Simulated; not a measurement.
**MgTe: the cell at several levels of theory**

An exercise on one series of results from a longer session: the logs are not shown, and one member is left open.

The runs shown are made with an electronic-structure code. PAW datasets, plane waves, zero pressure. Spin-unpolarised throughout; all numbers are computed.

### Starting point

It is cubic, Fm-3m (No. 225); conventional cell a = 5.945 Å, 26.26 Å³ an atom. Mg has 6 Te at 2.97 Å; Te has 6 Mg at 2.97 Å.

The structure in full:

```cif
data_structure
_symmetry_space_group_name_H-M 'Fm-3m'
_symmetry_Int_Tables_number 225
_cell_length_a 5.9448
_cell_length_b 5.9448
_cell_length_c 5.9448
_cell_angle_alpha 90.000
_cell_angle_beta 90.000
_cell_angle_gamma 90.000
_cell_volume 210.09
loop_
_atom_site_label
_atom_site_type_symbol
_atom_site_symmetry_multiplicity
_atom_site_Wyckoff_symbol
_atom_site_fract_x
_atom_site_fract_y
_atom_site_fract_z
_atom_site_occupancy
Mg1 Mg 4 a 0.00000 0.00000 0.00000 1
Te1 Te 4 b 0.50000 0.00000 0.00000 1
```

Set-up of the first run:

File input.yaml:

```yaml
crystal:
  lattice:
    - [0.0, 2.97239522, 2.97239522]
    - [2.97239522, 0.0, 2.97239522]
    - [2.97239522, 2.97239522, 0.0]
  atoms:
    - { symbol: Mg, position: [0.0, 0.0, 0.0] }
    - { symbol: Te, position: [0.5, 0.5, 0.5] }
kpoints:
  mp_grid: { grid: [6, 6, 6] }
hamiltonian:
  xc: pbe
scf:
  occupations: { method: fermi_dirac, width: 0.02 }
relax:
  f_tol: 0.005
  cell: {}
```

Launch:

```
> dft run input.yaml --threads 2 --pin off --max-ram 2211MiB --backend cpu --events-out ev --progress --plain --runs-dir out
```

Among the steps run: PBE: cell and atoms; r2SCAN: cell and atoms; PBEsol: cell and atoms; LDA: cell and atoms; Relaxation with HSE06.

One table of the session follows, with a row left open; its other results are not shown here.

| level | a (Å) | volume (Å³/atom) |
| --- | --- | --- |
| PBE | 5.977 | 26.695 |
| r2SCAN | 5.951 | 26.342 |
| PBEsol | ? | ? |
| LDA | 5.848 | 25.001 |
| HSE06 | 5.946 | 26.272 |

Estimate the missing values for PBEsol.

**Answer.** a (Å): 5.909; volume (Å³/atom): 25.788. In the column «a (Å)» it lies between LDA (5.848) and HSE06 (5.946).

In words: From the start to the first minimum the volume moved by +1.6 %. LDA gives the smallest cell and PBE the largest; they differ by 6.8 % in volume, a mean of 2.2 % in length. The meshes differ: PBE 6×6×6, r2SCAN 6×6×6, PBEsol 6×6×6, LDA 6×6×6, HSE06 4×4×4.

Wall times with 2 atoms in the input: PBE relaxation, 3.1 s; PBEsol relaxation, 3.2 s; LDA relaxation, 3.5 s; r2SCAN relaxation, 8.7 s; HSE06 relaxation, 32 s. They ran on 2 threads of Arm Neoverse N1. The times give a sense of scale, and aren't a controlled comparison. The hosts were shared with other jobs. The program was a development build.
